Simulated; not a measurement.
The system is NbRh.

```
CELL_PARAMETERS angstrom
2.84200 0.00000 0.00000
0.00000 2.84200 0.00000
0.00000 0.00000 3.80900
ATOMIC_POSITIONS crystal
Rh 0.50000 0.50000 0.50000
Nb 0.00000 0.00000 0.00000
```

Base run:

| Quantity | Value |
| --- | --- |
| Program | unnamed code |
| Functional | r2SCAN |
| Potentials or basis | built-in PAW |
| Cutoff | 500 eV |
| Density cutoff | 2000 eV |
| k mesh | 9 × 9 × 7 |
| Occupations | fermi-dirac, width 0.05 eV |
| Spin | no spin polarisation |

Its results: band gap on the k mesh none (metal or under the smearing width); pressure 3.6 GPa.

Task: The run is repeated on the same cell with these changes: functional from r2SCAN to BLYP; cutoff from 500 eV to 420 eV; density cutoff from 2000 eV to 1680 eV. What comes out?

Result: Band gap on the k mesh none (metal or under the smearing width); pressure 17.2 GPa.

Caveats: the PAW data sets come from PBE, with cores solved anew for the run's functional, which leaves a small shift of forces and pressure; the potentials were made for another functional, which shifts forces and pressure (some runs); so large a pressure means that the cell lies far from this level's equilibrium, or that cutoff or potentials fall short (some runs).

Not every run made on this cell is shown here.

Wall times with 2 atoms in the input: BLYP band structure, 2.1 s; r2SCAN band structure, 5.9 s. They ran on 2 threads of Arm Neoverse V1. Launch command: `dft run input.yaml --threads 2 --pin off --max-ram 5632MiB --backend cpu --events-out ev --progress --plain --runs-dir out`. This isn't a like-for-like benchmark. The hosts were shared, and the program was a development build.
